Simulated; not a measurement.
**Electric field gradients in InSb under strain**

The cell is a COD entry, relaxed with PBE at fixed cell and then changed (z stretched by 2 %, ions relaxed).

```cif
data_structure
_symmetry_space_group_name_H-M 'P 1'
_symmetry_Int_Tables_number 1
_cell_length_a 5.3570
_cell_length_b 5.7120
_cell_length_c 3.1243
_cell_angle_alpha 90.000
_cell_angle_beta 90.000
_cell_angle_gamma 90.000
_cell_volume 95.60
loop_
_atom_site_label
_atom_site_type_symbol
_atom_site_fract_x
_atom_site_fract_y
_atom_site_fract_z
_atom_site_occupancy
In1 In 0.00000 0.00000 0.14243 1
In2 In 0.50000 0.50000 0.85757 1
Sb3 Sb 0.50000 0.00000 0.69715 1
Sb4 Sb 0.00000 0.50000 0.30285 1
```

Atoms are numbered from 1 in the order listed; like atoms form one site, named after its first atom.

Computed with an electronic-structure code: DFT, PBE, plane waves and PAW, scalar-relativistic, 420 eV cutoff, Γ-centred 9×8×15 k-points, Fermi–Dirac smearing 0.05 eV.

Conventions: |V_zz| ≥ |V_yy| ≥ |V_xx|, η = (V_xx − V_yy)/V_zz, C_Q = eQV_zz/h.

In-113: I = 9/2, Q = 761.0 mb; Sb-123: I = 7/2, Q = -692.0 mb. Q values from Pyykkö, Mol. Phys. 116, 1328 (2018).

```json
{"site": "In", "atoms (order as listed)": "1, 2", "first shell": "6 Sb at 2.90–3.19 Å, 2 In at 3.12 Å", "V_zz (10²¹ V/m²)": "-5.29", "η": "0.02", "C_Q (MHz)": "-97.3"}
{"site": "Sb", "atoms (order as listed)": "3, 4", "first shell": "6 In at 2.90–3.19 Å, 2 Sb at 3.12 Å; also 2 In at 3.88 Å", "V_zz (10²¹ V/m²)": "11.80", "η": "0.84", "C_Q (MHz)": "-198"}
```

With no gap above 0.1 eV, as in a metal, the gradients can converge slowly in k. Without spin–orbit coupling (the program notes it for In and Sb) the gradients can shift by some per cent, and by up to a factor of two, as the program warns. With these PAW files V_zz is typically within 2 to 3 % of all-electron values, but misses above 10 % occur on Sb. At this changed cell the PBE pressure is 11 GPa.

The relaxation (4 steps) took 2.6 min of wall time (2.7 min of CPU time) and 0.92 GiB at its peak, on 1 thread of Intel Xeon Platinum 8259CL CPU @ 2.50GHz (Skylake/Cascade Lake) (x86_64; 16 cores open to the job, memory cap 3.0 GiB, no GPU), a shared host with a load of 0.5 a core.
